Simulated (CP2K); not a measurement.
**Fitting the r2SCAN energy curve of LaBi**

Space group Fm-3m (No. 225). a = 6.565 Å, b = 6.565 Å, c = 6.565 Å, α = 90.00°, β = 90.00°, γ = 90.00°
```csv
atom,site,symmetry,x,y,z
Bi,4b,m-3m,0.0000,0.5000,0.0000
La,4a,m-3m,0.0000,0.0000,0.0000
```

The cell was scaled at fixed shape and fractions and run with CP2K, POTENTIAL_UZH Bi GTH-SCAN-q5, La GTH-SCAN-q11; TZVP-MOLOPT-SCAN-GTH, TZVP-MOLOPT-SR-GTH basis; r2SCAN, k mesh 7 × 7 × 7 on the cell of 2 atoms, fermi-dirac occupations of 0.01 eV, no spin polarisation, no spin-orbit coupling. Energies are those that the program minimises, any entropy of the smearing included. For a metal such a mesh isn't converged to the digits shown.

```tsv
V (Å³/atom)	energy over the lowest row (meV/atom)
33.2462	70.32
33.9536	44.41
34.6609	?
35.3683	11.48
36.0757	3.31
36.7830	0.00
37.4904	1.10
```

**Question.** Fit the third-order Birch-Murnaghan form, give V0, B0 and B′, and predict the energy left open.

**Answer.** With y = (V0/V)^(2/3), E = E0 + (9 V0 B0/16) [(y - 1)³ B′ + (y - 1)² (6 - 4y)]. Least squares through the rows shown give V0 = 36.9509 Å³/atom, E0 = -0.12 meV, B0 = 51.01 GPa (1 eV/Å³ = 160.218 GPa) and B′ = 3.99, with a largest miss of 0.01 meV. At V = 34.6609 the form with these constants gives 25.00 meV; the run gave 25.00 meV an atom. Measured volume: 35.61 Å³/atom (arxiv:1604.08945), so the fit lies +3.8 % from it. Measured modulus: 52 GPa (arxiv:1607.03560), so the fit lies -1.9 % from it. The runs are for a static lattice.

The r2SCAN equation of state behind this (2 atoms in its input) took 23 min of wall time on one thread of Arm Neoverse V2. The host was shared with other jobs, which can slow a run.
